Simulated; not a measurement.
**Orbital-resolved density of states of Lu**

```yaml
crystal:
  lattice:
    - [3.51805, 0.00000, 0.00000]
    - [-1.75903, 3.04672, 0.00000]
    - [0.00000, 0.00000, 5.44608]
  atoms:
    - { symbol: Lu, position: [0.33333, 0.66667, 0.25000] }
    - { symbol: Lu, position: [0.66667, 0.33333, 0.75000] }
```

Atom numbers follow the list: Lu1, Lu2.

Structure from Materials Project entry mp-145 (possibly hypothetical), not relaxed further.

No spin–orbit coupling, which matters for the heavy atoms here.

All numbers below come from an electronic-structure code, DFT, r2SCAN, all-electron LAPW, scalar-relativistic.

Numerical set-up: a Γ-centred 12×12×7 k mesh, Fermi–Dirac smearing of 0.03 eV, basis error target 1 meV/atom, no spin polarisation.

States per eV for one atom of each kind, in 0.4 eV bins named by their centres, from the Fermi level, projected on a minimal set of Löwdin-orthogonalised atomic shells; orbitals are real harmonics on the Cartesian axes, equal curves share a column, and empty bins are left out, as is all above 3.2 eV, near the top of the computed bands.

Lu1 4f:

```
# E all fz3=fy(3x2-y2) fxz2=fyz2 fz(x2-y2)=fxyz fx(x2-3y2)
-5.5 0.01 0.00 0.00 0.00 0.00
-5.1 34.81 4.98 4.97 4.98 4.95
-4.7 0.11 0.01 0.02 0.01 0.04
-4.3 0.01 0.00 0.00 0.00 0.00
```

Lu1 5d:

```
# E all dz2 dxz=dyz dx2-y2=dxy
-5.1 0.05 0.01 0.01 0.01
-4.7 0.02 0.00 0.00 0.00
-4.3 0.03 0.00 0.01 0.01
-3.9 0.06 0.01 0.01 0.01
-3.5 0.09 0.02 0.02 0.02
-3.1 0.14 0.03 0.03 0.03
-2.7 0.24 0.05 0.04 0.05
-2.3 0.42 0.10 0.08 0.08
-1.9 0.46 0.09 0.10 0.08
-1.5 0.53 0.09 0.12 0.10
-1.1 0.63 0.11 0.13 0.14
-0.7 0.79 0.11 0.21 0.13
-0.3 1.38 0.41 0.22 0.26
0.1 1.42 0.33 0.18 0.36
0.5 0.64 0.15 0.08 0.17
0.9 0.57 0.12 0.10 0.13
1.3 1.01 0.24 0.25 0.13
1.7 1.53 0.39 0.40 0.17
2.1 1.33 0.27 0.25 0.28
2.5 1.37 0.19 0.28 0.31
2.9 1.28 0.10 0.31 0.28
```

Lu1 6s:

```
# E all
-6.3 0.01
-5.9 0.06
-5.5 0.09
-5.1 0.16
-4.7 0.11
-4.3 0.14
-3.9 0.16
-3.5 0.18
-3.1 0.19
-2.7 0.20
-2.3 0.21
-1.9 0.15
-1.5 0.12
-1.1 0.08
-0.7 0.03
-0.3 0.06
0.1 0.06
0.5 0.03
0.9 0.02
1.3 0.05
1.7 0.07
2.1 0.07
2.5 0.05
2.9 0.02
```

Timing: the run behind this (2 atoms in its input) needed 54 s of wall time on one thread of Arm Neoverse V1, with a peak memory of 0.5 GiB. The command was `dft run input.yaml --threads 1 --pin off --max-ram 2048MiB --backend cpu --events-out ev --progress --plain --runs-dir out`. The host was shared, so the time is rough. The program was a development build.
